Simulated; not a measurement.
SnP2O7: ¹⁷O NMR of the central transition

Cell: a Materials Project structure (computed, not necessarily an observed phase).

```cif
data_SnP2O7
_symmetry_space_group_name_H-M 'Pa-3'
_symmetry_Int_Tables_number 205
_cell_length_a 8.3503
_cell_length_b 8.3503
_cell_length_c 8.3503
_cell_angle_alpha 90.000
_cell_angle_beta 90.000
_cell_angle_gamma 90.000
loop_
_atom_site_label
_atom_site_type_symbol
_atom_site_symmetry_multiplicity
_atom_site_Wyckoff_symbol
_atom_site_fract_x
_atom_site_fract_y
_atom_site_fract_z
Sn Sn 4 a 0.0000 0.5000 0.5000
P P 8 c 0.3900 0.1100 0.8900
O13 O 4 b 0.5000 0.0000 0.0000
O17 O 24 d 0.9481 0.2187 0.0940
```

One atom of each set is listed.

Method: Kohn–Sham DFT, PBE, plane waves and PAW, scalar-relativistic, 420 eV cutoff, Γ-centred 3×3×3 k-points, Fermi–Dirac smearing 0.02 eV.

¹⁷O has I = 5/2 and Q = -25.58 mb (Pyykkö 2018); at 14.1 T its Larmor frequency is ν₀ = 81.4 MHz. Only the quadrupole interaction is simulated: positions count from each site's isotropic chemical shift, and J coupling is left out, as are shift anisotropy and dipolar coupling, which fast spinning averages.

The O sites: O13 (4 atoms; 2 P at 1.59 Å, angle 180°); O17 (24 atoms; 1 P at 1.52 Å, 1 Sn at 2.03 Å, angle 162°).

Fitted components of the simulated spectrum:

```json
{"component": "A", "|C_Q| (MHz)": "8.24", "η": "0.07"}
{"component": "B", "|C_Q| (MHz)": "10.3", "η": "0.00"}
```

Q: Which site most likely gives which component?

A: By the calculation, A is O17, B is O13. An axis of threefold or higher order runs through O13, so V_zz lies along it and η is zero. At O17 V_zz points along the line of its two bonds (within 3°). Like point charges on the first shell alone (each adding as 1/d³) would give the same order.

Without spin–orbit coupling (the program notes it for Sn) the gradients can shift by some per cent, and by up to a factor of two, as the program warns.

Timing: a run of the calculation behind this (40 atoms in its input) needed 68 s of wall time on one thread of Arm Neoverse V1. Launch command: `dft run input.yaml --threads 1 --pin off --max-ram 2560MiB --backend cpu --events-out ev --progress --plain --runs-dir out`. The host was shared with other jobs. The program was a development build.
